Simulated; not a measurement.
**Equation of state of Ge₂Mo**

A database entry relaxed whole under r2SCAN (Pnma):

```xyz
12
Lattice="6.3504 0.0000 0.0000 0.0000 3.4593 0.0000 0.0000 0.0000 8.5764" Properties=species:S:1:pos:R:3 pbc="T T T"
Ge    5.4923    0.8648    0.3472
Ge    4.0334    2.5945    4.6354
Ge    2.3171    0.8648    3.9410
Ge    0.8581    2.5945    8.2293
Ge    5.9470    0.8648    5.4158
Ge    3.5787    2.5945    1.1276
Ge    2.7718    0.8648    7.4489
Ge    0.4034    2.5945    3.1607
Mo    1.5886    0.8648    1.4661
Mo    1.5867    2.5945    5.7543
Mo    4.7638    0.8648    2.8221
Mo    4.7619    2.5945    7.1103
```

The cell was scaled uniformly, its shape held, and the atoms relaxed at each volume with plane-wave PAW DFT (r2SCAN, 500 eV, 6×10×4 Γ-centred mesh, fermi-dirac occupations of width 0.100 eV; no spin, no spin-orbit coupling). One row is withheld.

| volume (Å³/atom) | energy over the lowest (meV/atom) | pressure (GPa) |
| --- | --- | --- |
| 14.759 | 34.0 | 12.31 |
| 15.073 | ? | ? |
| 15.387 | 3.5 | 3.65 |
| 15.701 | 0.0 | 0.01 |
| 16.015 | 3.3 | -3.25 |
| 16.329 | 12.6 | -6.16 |
| 16.643 | 27.4 | -8.76 |

Task: Fit the pressures of the other rows to the third-order Birch-Murnaghan form.

Result: With f = [(V₀/V)^(2/3) − 1]/2 and P = 3B₀f(1 + 2f)^(5/2)[1 + 3(B₀′ − 4)f/2], least squares gives V₀ = 15.70 Å³ an atom, B₀ = 172 GPa and B₀′ = 4.6; the rows miss the fit by less than 0.01 GPa. The slope of the energies differs from these pressures by less than 0.05 GPa.

Task: What does the withheld row hold?

Result: The fit gives 7.73 GPa at 15.073 Å³; the run gave 7.74 GPa and 14.5 meV an atom.

Caveats: the shape of the cell was held, so B₀ is an upper bound where the axes differ in stiffness; 0 K, fixed nuclei; the symmetry was kept, and this need not be the phase that is stable at 0 K; one mesh for all volumes; pressure is positive in compression.

Time and hardware: 8 timed runs behind this (inputs of 12 atoms) needed 1.7 to 2 min of wall time each (median 1.8 min), on 4 threads of Arm Neoverse V1 or Intel Xeon Platinum 8488C (Sapphire Rapids). Launch command: `dft run input.yaml --threads 4 --pin off --max-ram 10240MiB --backend cpu --events-out ev --progress --plain --runs-dir out`. The hosts were shared, and the program was a development build.
